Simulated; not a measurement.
Bi:

```xyz
2
Lattice="3.4886 -3.1326 0.0000 3.4886 3.1326 0.0000 -1.2602 0.0000 3.1136" Properties=species:S:1:pos:R:3 pbc="T T T"
Bi    4.1738    0.0000    2.6695
Bi    1.5432    0.0000    0.4440
```

This isn't the form of Bi at room conditions, which is rhombohedral.

```yaml
Program: an electronic-structure code
Task: relaxation of cell and atoms
Functional: r2SCAN
Potentials_or_basis: all-electron LAPW, scalar-relativistic
Basis_error_allowed: 0.001 eV/atom
k_mesh: 6 × 6 × 9
Occupations: fermi-dirac, width 0.05 eV
Spin: no spin polarisation
```

At the start: volume 34.03 Å³/atom.

Where does the relaxation end?

Over 14 steps the energy falls by 20.0 meV/atom and the volume is 35.42 Å³/atom (+4.1 %); space group C2/m (No. 12, to 0.05 Å).

The path:
```csv
step,energy change (eV),largest force (eV/Å),volume (Å³)
1,0.0000,0.1469,68.05
2,-0.0072,0.0116,66.48
3,-0.0094,0.0333,67.15
4,-0.0107,0.0206,67.51
5,-0.0110,0.0231,67.66
6,-0.0181,0.0380,68.32
7,-0.0268,0.2505,69.20
8,-0.0354,0.0021,69.59
9,-0.0364,0.0151,70.68
10,-0.0396,0.0290,70.83
11,-0.0399,0.0062,70.75
12,-0.0399,0.0049,70.89
13,-0.0399,0.0014,70.85
14,-0.0400,0.0013,70.85
```

Final structure:
```
CELL_PARAMETERS angstrom
3.35128 -3.16828 0.36165
3.35128 3.16828 0.36165
-0.88786 0.00000 3.24052
ATOMIC_POSITIONS crystal
Bi 0.77362 0.77362 0.92857
Bi 0.22638 0.22638 0.07143
```

The r2SCAN cell relaxation behind this (2 atoms in its input) needed 15 min on one thread of Arm Neoverse N1, with a peak memory of 0.66 GiB. Launch command: `dft run input.yaml --threads 1 --pin off --max-ram 3072MiB --backend cpu --events-out ev --progress --plain --runs-dir out`. The host was shared, so the time is rough. The program was a development build.
